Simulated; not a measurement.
# Ideal shear of a crystal plane in ZrS₃

These are results of DFT PBEsol, scalar-relativistic, plane waves, PAW, not measurements. The runs took a 420 eV cutoff, a Γ-centred 7×3×3 mesh and Gaussian smearing (0.05 eV). No spin polarisation. Energies are free energies at this smearing, counted from the undisturbed cell; pressure is positive in compression.

The undisturbed cell (relaxed at this level; it needn't be the usual structure):

```xyz
16
Lattice="0.0000 -3.6016 0.0000 -3.9357 0.0000 -9.0301 10.1602 0.0000 0.0241" Properties=species:S:1:pos:R:3 pbc="T T T"
Zr    1.8389   -0.9004   -3.1307
Zr    6.9190   -0.9004   -3.1187
Zr    4.3857   -2.7012   -5.8753
Zr   -0.6945   -2.7012   -5.8873
S     5.4274   -0.9004   -7.4271
S     0.3473   -0.9004   -7.4391
S     0.7971   -2.7012   -1.5789
S     5.8772   -2.7012   -1.5669
S     1.8432   -2.7012   -4.9980
S     6.9233   -2.7012   -4.9860
S     4.3813   -0.9004   -4.0080
S    -0.6988   -0.9004   -4.0200
S     2.8765   -2.7012   -1.5756
S     7.9566   -2.7012   -1.5635
S     3.3480   -0.9004   -7.4304
S    -1.7321   -0.9004   -7.4425
```

The cell holds layers and no dispersion correction was added, so their binding is poorly described.

The cut lies on the cell's a–b face, a (1 0 -1) plane (indices in the standard cell, whose axes needn't be the Cartesian ones shown) of area 35.48 Å², between layers 1.93 Å apart. Vector c is tilted by f times 1·a + 0·b (length 3.602 Å) with the atoms' Cartesian places fixed: one unrelaxed fault a cell. The traction is dγ/du, the slope of γ against the slip u in Å. Some rows repeat others by symmetry and weren't run.

```
     f  γ (mJ/m²) traction (GPa)
0.0000          0             0.0
0.1000         57             3.2
0.2000        224             6.0
0.3000        469             7.3
0.4000        710             5.4
0.5000        816             0.0
0.6000        710            -5.4
0.7000        469            -7.3
0.8000        224            -6.0
0.9000         57            -3.2
```

Task: Read off the first barrier and the stress needed to climb it, and compare with Frenkel's sinusoid.

Result: The first sampled maximum lies at f = 0.500, a slip of 1.80 Å, with γ ≈ 816 mJ/m², which stands in for the unstable fault energy γ_us, and the steepest sampled slope before it is 7.3 GPa. A sinusoid γ = γ_us sin²(πu/λ) with its maximum there has λ = 3.60 Å and a largest slope πγ_us/λ = 7.1 GPa (1 mJ/m² per Å = 0.01 GPa). The stand-in is too high: the stress and forces give a traction of 1.4 GPa across the line at this point, so it is no saddle, and slip that bends off the line crosses lower.

Task: Is there a metastable fault on this line?

Result: Apart from points where γ returns to about zero, no local minimum shows among the samples, so at this sampling the line offers no fault for a dislocation to split on; a fault can still lie off the line.

The cut is rigid; relaxing the faces lowers these energies and usually the stresses.

Cost: 6 runs of about 4.3 core-minutes in all, on Arm Neoverse V2 (shared hosts).